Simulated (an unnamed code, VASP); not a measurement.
# GaN: VASP beside the unnamed code

```xyz
2
Lattice="2.7888 0.0000 0.0000 -1.3863 2.4198 0.0000 -0.7013 -1.2099 3.3609" Properties=species:S:1:pos:R:3 pbc="T T T"
Ga    1.3674    2.3777    0.0061
N     0.7128   -0.3875    3.3105
```

Alike in both runs: task single point; functional PBE; k mesh 12 × 12 × 12; occupations gaussian, width 0.02 eV; no spin polarisation.

```csv
,VASP,unnamed code
version,VASP 6.6.1,unnamed code
potentials or method,"VASP PAW PBE potentials, release 64 (Ga_d, N)","scalar-relativistic, plane waves, PAW"
plane-wave cutoff (eV),520,420
valence electrons in the cell,18,18
```

```tsv
	VASP	unnamed code	unnamed code less VASP
gap on the k mesh at the Fermi level (eV)	1.79	1.80	+0.007
least direct gap on the mesh (eV)	1.79	1.80	+0.007
pressure (GPa)	116.2	118.2	+2.02
largest component of the traceless stress (GPa)	112.64	114.58	+1.943
rms of the force components (eV/Å)	2.844	2.896	+0.0519
```

Atom by atom the forces differ by 0.052 eV/Å (rms over components).

Caveats: the cell as given lies far from equilibrium; so large a pressure means that the cell lies far from this level's equilibrium, or that cutoff or potentials fall short (VASP); forces of over 1 eV/Å show positions far from the minimum, so gaps and moduli don't describe the material at rest. A k mesh can miss the band edges.
